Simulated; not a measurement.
## NiSe (Sederholmite) under changes of volume

One of the cells (15.545 Å³/atom); the others are scaled copies at fixed shape and fractional positions:

```
Se Ni
1.0
     3.66130    0.00000    0.00000
    -1.83065    3.17078    0.00000
     0.00000    0.00000    5.35620
Se Ni
2 2
Direct
  0.66667 0.33333 0.75000
  0.33333 0.66667 0.25000
  0.00000 0.00000 0.50000
  0.00000 0.00000 0.00000
```

| Property | Result |
| --- | --- |
| Program | unnamed code |
| Functional | PBE |
| Potentials or basis | built-in PAW |
| Cutoff | 420 eV (not typed: the program's choice for these potentials) |
| k mesh | 8 × 8 × 5 |
| Occupations | fermi-dirac, width 0.05 eV |
| Spin | collinear spin, ferromagnetic start |
| Starting moments | [0.0, 0.0, 1.0, 1.0] μB |

```tsv
volume (Å³/atom)	energy over the lowest point (meV/atom)	pressure (GPa)
14.613	22.01	8.2
14.923	9.16	5.1
15.234	2.04	2.3
15.545	0.00	-0.2
15.856	2.49	-2.4
16.167	?	?
16.478	19.12	-6.0
```

Q: What does the run at 16.167 Å³/atom give?

A: Energy over the lowest point 9.01 meV/atom; pressure -4.3 GPa.

Worked out: A Birch-Murnaghan fit of order 3 (a polynomial in V^(-2/3)) to the other rows has its minimum at 15.52 Å³/atom with B0 = V·E''(V) = 117 GPa and B' = 4.9 at fixed shape and positions, which overstates the stiffness. It gives 9.02 meV/atom at 16.167 Å³/atom, against the run's 9.01, and -dE/dV = -4.3 GPa, against -4.3.

Energies are extrapolated to zero smearing.

Caveats: the starting moments weren't kept.

Run times: 7 timed runs behind this (PBE single point; inputs of 4 atoms) needed 12 to 22 s of wall time each (median 13 s), on one thread of Intel Xeon at 2.3 GHz. Launch command: `dft run input.yaml --threads 1 --pin off --max-ram 3584MiB --backend cpu --events-out ev --progress --plain --runs-dir out`. The hosts were shared with other jobs. The program was a development build.
